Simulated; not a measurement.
Input file:

```yaml
crystal:
  lattice:
    - [4.1299978706, 0.0, 0.0]
    - [-2.0649989353, 3.5766830735, 0.0]
    - [0.0, 0.0, 6.79]
  atoms:
    - { symbol: Ge, position: [0.0125814894, 0.0251629787, 0.0] }
    - { symbol: I, position: [0.3333333333, 0.6666666667, 0.25] }
    - { symbol: I, position: [0.6666666667, 0.3333333333, 0.75] }
basis:
  ecutwfc: 420
kpoints:
  mp_grid: { grid: [9, 9, 4] }
hamiltonian:
  xc: pbesol
scf:
  occupations: { method: gaussian, width: 0.02 }
output:
  forces: true
  stress: true
  eigenvalues: true
```

It can be run as
```bash
dft run input.yaml --threads 1 --pin off --backend cpu --events-out ev --progress --plain --runs-dir out  # memory cap (--max-ram) not shown
```

Method: DFT PBEsol, scalar-relativistic, plane waves, PAW.

From the run's log, abridged (iterations and final results):

```
SCF iter   1: F=—  HF=-19119.046034 eV  |F-HF|=—  |Δ(HF+E_count)|=         —  Δρ=1.75e-3  dr2=3.65e-3  ethr=1.77e-3  ⟨swp⟩=7.8  Hψ=13198  notcnv=0
SCF iter   2: F=—  HF=-19119.043309 eV  |F-HF|=—  |Δ(HF+E_count)|=   2.73e-3  Δρ=1.04e-3  dr2=1.08e-3  ethr=7.59e-6  ⟨swp⟩=2.1  Hψ=5232  notcnv=0  defer=95
SCF iter   3: F=—  HF=-19119.043447 eV  |F-HF|=—  |Δ(HF+E_count)|=   1.38e-4  Δρ=3.27e-4  dr2=1.76e-4  ethr=2.26e-6  ⟨swp⟩=2.0  Hψ=5320  notcnv=0
automatic band count: iteration 3 solves 28 bands in place of 29: the levels show a gap, and the empty bands left out lie too high to hold charge; the band table lists the bands solved (type scf.n_extra_bands for more)
SCF iter   4: F=—  HF=-19119.043372 eV  |F-HF|=—  |Δ(HF+E_count)|=   7.56e-5  Δρ=9.48e-5  dr2=1.13e-5  ethr=3.67e-7  ⟨swp⟩=2.0  Hψ=4940  notcnv=0
SCF iter   5: F=—  HF=-19119.043390 eV  |F-HF|=—  |Δ(HF+E_count)|=   1.86e-5  Δρ=4.43e-5  dr2=2.14e-6  ethr=2.36e-8  ⟨swp⟩=2.0  Hψ=3990  notcnv=0
SCF iter   6: F=—  HF=-19119.043391 eV  |F-HF|=—  |Δ(HF+E_count)|=   4.71e-7  Δρ=1.10e-5  dr2=1.79e-7  ethr=4.45e-9  ⟨swp⟩=2.0  Hψ=3990  notcnv=0
SCF iter   7: F=-19119.043391 eV  HF=-19119.043391 eV  |F-HF|=3.84e-8  |Δ(HF+E_count)|=   3.17e-7  Δρ=3.93e-6  dr2=2.20e-8  ethr=2.08e-10  ⟨swp⟩=6.8  Hψ=10935  notcnv=0
SCF 1 converged in 7 iterations: F = -19119.043391 eV  dr2 = 2.20e-8
SCF converged after 7 iterations
Free energy (F): -19119.043391 eV
Harris-Foulkes:  -19119.043391 eV  (|F-HF|=3.84e-8)
Internal energy: -19119.043391 eV  (E = F + TS)
E sigma→0 (E₀):  -19119.043391 eV
Fermi energy:    7.460922 eV
--- Per-component energies (eV) ---
  E_band       = -911.310677
  E_kinetic    = 488.469174
  E_local      = -6644.457905  (includes V_loc(G=0)·N_el)
  E_nonlocal   = 235.825359
  E_hartree    = 3231.437013
  E_xc         = -329.361922
  E_vxc        = -321.347718  (∫ρ·V_xc dr)
  E_paw        = -11444.316607  (= ΣΔE_a)
  E_vpaw       = -1132.681397  (= ΣTr[D̂ρ^β])
  E_aug_tail   = 0.000349  (compensation charges beyond the density's cutoff)
  E_ewald      = -4658.381074
  E_core_change = 1.742220  (= ΣΔE_core)
  E_smearing   =  0.000000  (= −TS)
--- Forces (eV/Å), atoms counted from 1 ---
  atom   1  Ge     0.00000000    -0.18166355    -0.00169807
  atom   2  I      0.00000000     0.09951081     0.30200922
  atom   3  I      0.00000000     0.08218517    -0.30030920
--- Stress (GPa, compression-positive) ---
        1.832485       0.000000       0.000000
        0.000000       1.909682       0.046533
        0.000000       0.046533       1.843101
  P = ⅓ Tr σ = 1.8618 GPa (18.618 kbar)
--- Band table (eV; the first three rows and the last of 95) ---
  k-point 0: bands = ["-38.0370", "-38.0368", "-38.0352", "-38.0316", "-38.0252", "-38.0181", "-38.0145", "-38.0116", "-38.0112", "-38.0098", "-17.7062", "-17.7055", "-17.7017", "-17.6986", "-17.6983", "-6.9187", "-5.8264", "-0.5764", "5.0807", "5.0879", "5.2831", "5.3230", "5.3734", "5.4311", "8.5915", "9.1938", "9.2000", "12.8332"]
  k-point 1: bands = ["-38.0370", "-38.0368", "-38.0352", "-38.0316", "-38.0252", "-38.0181", "-38.0145", "-38.0116", "-38.0112", "-38.0098", "-17.7062", "-17.7055", "-17.7017", "-17.6986", "-17.6983", "-6.8505", "-5.9435", "-0.3718", "4.3209", "5.0580", "5.0668", "5.4252", "5.4273", "6.1675", "8.4780", "9.1039", "9.1126", "13.0491"]
  k-point 2: bands = ["-38.0370", "-38.0368", "-38.0352", "-38.0316", "-38.0252", "-38.0181", "-38.0145", "-38.0116", "-38.0112", "-38.0098", "-17.7062", "-17.7055", "-17.7017", "-17.6986", "-17.6983", "-6.7625", "-6.0784", "-0.1460", "3.8189", "5.0347", "5.0425", "5.4709", "5.4737", "6.5009", "8.3631", "9.0172", "9.0274", "12.7709"]
  k-point 94: bands = ["-38.0370", "-38.0369", "-38.0345", "-38.0314", "-38.0251", "-38.0180", "-38.0145", "-38.0117", "-38.0109", "-38.0092", "-17.7093", "-17.7058", "-17.6998", "-17.6982", "-17.6967", "-5.9482", "-5.6500", "-1.1394", "2.3915", "2.9363", "3.5769", "4.7950", "4.9994", "6.3757", "9.2847", "10.2060", "10.2948", "12.3384"]
```

The calculation finished and met its thresholds.

  The cell holds layers, and where no dispersion correction was added their binding is poorly described.

The PBEsol single point behind this (3 atoms in its input) took 18 s on one thread (processor not recorded). The program was a development build.
